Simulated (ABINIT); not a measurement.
# HgS (Fm-3m) in ABINIT: settings compared, part 2 of 2

ABINIT 10.8.3 (patched build).

**4. Equation of state, revPBE+D3**

Contents of run.abi:

```
# Datasets: one volume each
ndtset 7
getwfk -1
scalecart1 3*0.9795861087
scalecart2 3*0.9864848297
scalecart3 3*0.9932883884
scalecart4 3*1.0000000000
scalecart5 3*1.0066227096
scalecart6 3*1.0131594038
scalecart7 3*1.0196128224

# Pseudopotentials
pp_dirpath "./"
pseudos "Hg.GGA_PBE-JTH.xml, S.GGA_PBE-JTH.xml"

# Structure
acell 3*1.0 Angstrom
rprim
     0.0000000000     2.7907650000     2.7907650000
     2.7907650000     0.0000000000     2.7907650000
     2.7907650000     2.7907650000     0.0000000000
ntypat 2
znucl 80 16
natom 2
typat 1 2
xred
     0.0000000000     0.0000000000     0.0000000000
     0.5000000000     0.5000000000     0.5000000000

# Plane-wave basis
ecut 544.227725 eV
pawecutdg 40.0

# k points
kptopt 1
ngkpt 8 8 8
nshiftk 1
shiftk 0.0 0.0 0.0

# Exchange and correlation
ixc 14
vdw_xc 6

# Bands and occupations
nband 13
occopt 3
tsmear 0.05 eV

# SCF cycle
nstep 100
tolvrs 1.0e-9

# Output
iomode 3
prtwf 1
prtden 0
prteig 0
prtebands 0
enunit 1
```

Potentials or basis: JTH PAW PBE v2.0.

The run is started by

```sh
$ abinit run.abi > log 2>&1
```

run.abo:

```text
.Version 10.8.3 of ABINIT
 DATASET    1 : space group Fm -3 m (#225); Bravais cF (face-center cubic)
================================================================================
 Values of the parameters that define the memory need for DATASET  1.
     intxc =       0    ionmov =       0      iscf =      17    lmnmax =      18
     lnmax =       6     mgfft =      30  mpssoang =       3    mqgrid =    3001
     natom =       2  nloc_mem =       2    nspden =       1   nspinor =       1
    nsppol =       1      nsym =      48    n1xccc =       1    ntypat =       2
    occopt =       3   xclevel =       2
       mpw =        1203          nfft =       27000          nkpt =          29
 PAW method is used; the additional fine FFT grid is defined by:
   mgfftf=        45    nfftf =     91125
================================================================================
================================================================================
[... 71 lines left out ...]
 DATASET    7 : space group Fm -3 m (#225); Bravais cF (face-center cubic)
================================================================================
 Values of the parameters that define the memory need for DATASET  7.
     intxc =       0    ionmov =       0      iscf =      17    lmnmax =      18
     lnmax =       6     mgfft =      32  mpssoang =       3    mqgrid =    3001
     natom =       2  nloc_mem =       2    nspden =       1   nspinor =       1
    nsppol =       1      nsym =      48    n1xccc =       1    ntypat =       2
    occopt =       3   xclevel =       2
       mpw =        1349          nfft =       32768          nkpt =          29
 PAW method is used; the additional fine FFT grid is defined by:
   mgfftf=        45    nfftf =     91125
================================================================================
================================================================================

--------------------------------------------------------------------------------
------------- Echo of variables that govern the present computation ------------
--------------------------------------------------------------------------------
 -outvars: echo values of preprocessed input variables --------
            acell      1.8897261259E+00  1.8897261259E+00  1.8897261259E+00 Bohr
              amu      2.00590000E+02  3.20660000E+01
             ecut      2.00000000E+01 Hartree
           enunit           1
           getwfk          -1
              ixc          14
           jdtset        1    2    3    4    5    6    7
         kptrlatt        8    0    0      0    8    0      0    0    8
          kptrlen1     5.84480111E+01
          kptrlen2     5.88596304E+01
          kptrlen3     5.92655717E+01
          kptrlen4     5.96660269E+01
          kptrlen5     6.00611777E+01
          kptrlen6     6.04511963E+01
          kptrlen7     6.08362461E+01
            natom           2
            nband          13
           ndtset           7
            ngfft1         30      30      30
            ngfft2         30      30      30
            ngfft3         30      30      30
            ngfft4         30      30      30
            ngfft5         32      32      32
            ngfft6         32      32      32
            ngfft7         32      32      32
          ngfftdg          45      45      45
             nkpt          29
            nstep         100
             nsym          48
           ntypat           2
           occopt           3
        pawecutdg      4.00000000E+01 Hartree
         pawxcdev           0
           prtden           0
        prtebands           0
           prteig           0
            rprim1     0.0000000000E+00  2.7337946266E+00  2.7337946266E+00
[... 35 lines left out ...]
                       2.8092474262E+00  2.8092474262E+00  2.8092474262E+00
           xangst6     0.0000000000E+00  0.0000000000E+00  0.0000000000E+00
                       2.8274898035E+00  2.8274898035E+00  2.8274898035E+00
           xangst7     0.0000000000E+00  0.0000000000E+00  0.0000000000E+00
                       2.8454997783E+00  2.8454997783E+00  2.8454997783E+00
            xcart1     0.0000000000E+00  0.0000000000E+00  0.0000000000E+00
                       5.1661231288E+00  5.1661231288E+00  5.1661231288E+00
            xcart2     0.0000000000E+00  0.0000000000E+00  0.0000000000E+00
                       5.2025054762E+00  5.2025054762E+00  5.2025054762E+00
            xcart3     0.0000000000E+00  0.0000000000E+00  0.0000000000E+00
                       5.2383859585E+00  5.2383859585E+00  5.2383859585E+00
            xcart4     0.0000000000E+00  0.0000000000E+00  0.0000000000E+00
                       5.2737815318E+00  5.2737815318E+00  5.2737815318E+00
            xcart5     0.0000000000E+00  0.0000000000E+00  0.0000000000E+00
                       5.3087082553E+00  5.3087082553E+00  5.3087082553E+00
            xcart6     0.0000000000E+00  0.0000000000E+00  0.0000000000E+00
                       5.3431813525E+00  5.3431813525E+00  5.3431813525E+00
            xcart7     0.0000000000E+00  0.0000000000E+00  0.0000000000E+00
                       5.3772152723E+00  5.3772152723E+00  5.3772152723E+00
             xred      0.0000000000E+00  0.0000000000E+00  0.0000000000E+00
                       5.0000000000E-01  5.0000000000E-01  5.0000000000E-01
            znucl       80.00000   16.00000

================================================================================

 chkinp: Checking input parameters for consistency, jdtset=   1.

 chkinp: Checking input parameters for consistency, jdtset=   2.
[... 40 lines left out ...]
 getcut: wavevector=  0.0000  0.0000  0.0000  ngfft=  45  45  45
         ecut(hartree)=     40.000   => boxcut(ratio)=   2.11533

--- Pseudopotential description ------------------------------------------------
- pspini: atom type   1  psp file is ./Hg.GGA_PBE-JTH.xml
 Pseudopotential format is: paw10
 basis_size (lnmax)=  6 (lmn_size= 18), orbitals=   0   0   1   1   2   2
 Spheres core radius: rc_sph= 2.40020299
 Shapefunction is SIN type: shapef(r)=[sin(pi*r/rshp)/(pi*r/rshp)]**2
 Radius for shape functions =  2.25617906
 Compensation charge density is not taken into account in XC energy/potential

- pspini: atom type   2  psp file is ./S.GGA_PBE-JTH.xml
 Pseudopotential format is: paw10
 basis_size (lnmax)=  4 (lmn_size=  8), orbitals=   0   0   1   1
 Spheres core radius: rc_sph= 1.90380259
 Shapefunction is SIN type: shapef(r)=[sin(pi*r/rshp)/(pi*r/rshp)]**2
 Radius for shape functions =  1.40128485
 Compensation charge density is not taken into account in XC energy/potential

   8.28133943E+02                                ecore*ucvol(ha*bohr**3)
--------------------------------------------------------------------------------

[... 1262 lines left out ...]
-Cartesian components of stress tensor (GPa)         [Pressure= -6.4645E+00 GPa]
- sigma(1 1)=  6.46451997E+00  sigma(3 2)=  0.00000000E+00
- sigma(2 2)=  6.46451997E+00  sigma(3 1)=  0.00000000E+00
- sigma(3 3)=  6.46451997E+00  sigma(2 1)=  0.00000000E+00

== END DATASET(S) ==============================================================
================================================================================

 -outvars: echo values of variables after computation  --------
            acell      1.8897261259E+00  1.8897261259E+00  1.8897261259E+00 Bohr
           etotal1    -5.2517152999E+01
           etotal2    -5.2517222962E+01
           etotal3    -5.2516960789E+01
           etotal4    -5.2516418255E+01
           etotal5    -5.2515630699E+01
           etotal6    -5.2514629350E+01
           etotal7    -5.2513445674E+01
            fcart1    -0.0000000000E+00 -0.0000000000E+00 -0.0000000000E+00
                      -0.0000000000E+00 -0.0000000000E+00 -0.0000000000E+00
            fcart2    -0.0000000000E+00 -0.0000000000E+00 -0.0000000000E+00
                      -0.0000000000E+00 -0.0000000000E+00 -0.0000000000E+00
            fcart3    -0.0000000000E+00 -0.0000000000E+00 -0.0000000000E+00
                      -0.0000000000E+00 -0.0000000000E+00 -0.0000000000E+00
            fcart4    -0.0000000000E+00 -0.0000000000E+00 -0.0000000000E+00
                      -0.0000000000E+00 -0.0000000000E+00 -0.0000000000E+00
            fcart5    -0.0000000000E+00 -0.0000000000E+00 -0.0000000000E+00
                      -0.0000000000E+00 -0.0000000000E+00 -0.0000000000E+00
[... 38 lines left out ...]
                       0.0000000000E+00  0.0000000000E+00  0.0000000000E+00
           xangst1     0.0000000000E+00  0.0000000000E+00  0.0000000000E+00
                       2.7337946266E+00  2.7337946266E+00  2.7337946266E+00
           xangst2     0.0000000000E+00  0.0000000000E+00  0.0000000000E+00
                       2.7530473358E+00  2.7530473358E+00  2.7530473358E+00
           xangst3     0.0000000000E+00  0.0000000000E+00  0.0000000000E+00
                       2.7720344693E+00  2.7720344693E+00  2.7720344693E+00
           xangst4     0.0000000000E+00  0.0000000000E+00  0.0000000000E+00
                       2.7907650000E+00  2.7907650000E+00  2.7907650000E+00
           xangst5     0.0000000000E+00  0.0000000000E+00  0.0000000000E+00
                       2.8092474262E+00  2.8092474262E+00  2.8092474262E+00
           xangst6     0.0000000000E+00  0.0000000000E+00  0.0000000000E+00
                       2.8274898035E+00  2.8274898035E+00  2.8274898035E+00
           xangst7     0.0000000000E+00  0.0000000000E+00  0.0000000000E+00
                       2.8454997783E+00  2.8454997783E+00  2.8454997783E+00
             xred      0.0000000000E+00  0.0000000000E+00  0.0000000000E+00
                       5.0000000000E-01  5.0000000000E-01  5.0000000000E-01
 Calculation completed.
```

Results:

```
Equilibrium volume                      : 20.73 Å³/atom
Bulk modulus                            : 82 GPa
Pressure derivative of the bulk modulus : 5.8
```

Energy against volume, from the lowest point:
```tsv
volume (Å³/atom)	energy (meV/atom)
20.431	0.95
20.866	0.00
21.301	3.57
21.736	10.95
22.170	21.66
22.605	35.29
23.040	51.39
```

Caveat: pressures at fixed basis lie under the slope of the energies; the PAW data sets were made with another functional, which shifts forces and pressure a little. The run has no spin-orbit coupling, so splittings on Hg are missing.

**5. The runs side by side**

```tsv
level	potentials or basis	dispersion computed by	V0 of scaled cells (Å³/atom)	B0 (GPa)
LDA	JTH PAW LDA v2.0	-	-	-
revPBE+D4	JTH PAW PBE v2.0	dftd4 4.3.1	20.59	80
revPBE+D3	JTH PAW PBE v2.0	-	20.73	82
```

Alike in all rows: task equation of state; no spin polarisation; cell as given; k mesh 8 × 8 × 8; cutoff (eV) 544; smearing fermi-dirac 0.05 eV.

Caveats: pressures at fixed basis lie under the slope of the energies; the PAW data sets were made with another functional, which shifts forces and pressure a little (some runs); the minimum lies near or beyond the end of the volumes run (some runs).

Total energies depend on the potentials used, so only differences within one code and one set of settings carry meaning.
